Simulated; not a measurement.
The calculation used DFT PBE, scalar-relativistic, plane waves, PAW. Settings: cutoff 420 eV, Γ-centred meshes spaced at most about 0.3 Å⁻¹, and about 0.25 Å⁻¹ or finer for metals (2π included), Gaussian smearing. Spin is collinear.

These are static total energies at zero pressure.

Two relaxed structures of CoPdO2:

A. (parallel moments up to 0.4 μB)

```yaml
crystal:
  lattice:
    - [2.79219, 0.00000, 0.00000]
    - [-1.39609, 2.41811, 0.00000]
    - [0.00000, 0.00000, 6.45085]
  atoms:
    - { symbol: Co, position: [0.00000, 0.00000, 0.00000] }
    - { symbol: Pd, position: [0.00000, 0.00000, 0.50000] }
    - { symbol: O, position: [0.66667, 0.33333, 0.15276] }
    - { symbol: O, position: [0.33333, 0.66667, 0.84724] }
```

B. (parallel moments up to 0.2 μB)

```yaml
crystal:
  lattice:
    - [1.38949, 0.80222, 6.44290]
    - [-1.38949, 0.80222, 6.44290]
    - [0.00000, -1.60444, 6.44290]
  atoms:
    - { symbol: Co, position: [0.00000, 0.00000, 0.00000] }
    - { symbol: Pd, position: [0.50000, 0.50000, 0.50000] }
    - { symbol: O, position: [0.71837, 0.71837, 0.71837] }
    - { symbol: O, position: [0.28163, 0.28163, 0.28163] }
```

Question: Which is lower in energy, and by how much?

Answer: B is lower, by 16 meV/atom. A has space group P-3m1 (No. 164), 10.9 Å³/atom and no gap on its mesh; B has the layered alpha-NaFeO2 type, space group R-3m (No. 166), 10.8 Å³/atom and no gap. Counting O atoms around Co and Pd (those within 1.25 times the shortest such distance or 1.15 times the sum of covalent radii; the shortest distance is added where it is long for a bond), A has Co 6, Pd 6 from 2.8 Å and B has Co 6, Pd 6 from 2.7 Å. Both come from invented guesses. The lowest form computed isn't among them: it has the delafossite type, space group R-3m (No. 166), 10.5 Å³/atom, is reached from a cell as deposited in COD and lies 0.35 eV/atom below the best shown.

For metals, differences of a few meV/atom aren't resolved. No Hubbard U is applied to the 3d shell of Co. Another magnetic order may lie lower. Cells relaxed within their symmetry can be saddle points. Some structure types and database cells were kept out of the candidates from the start, so a known form may be missing.
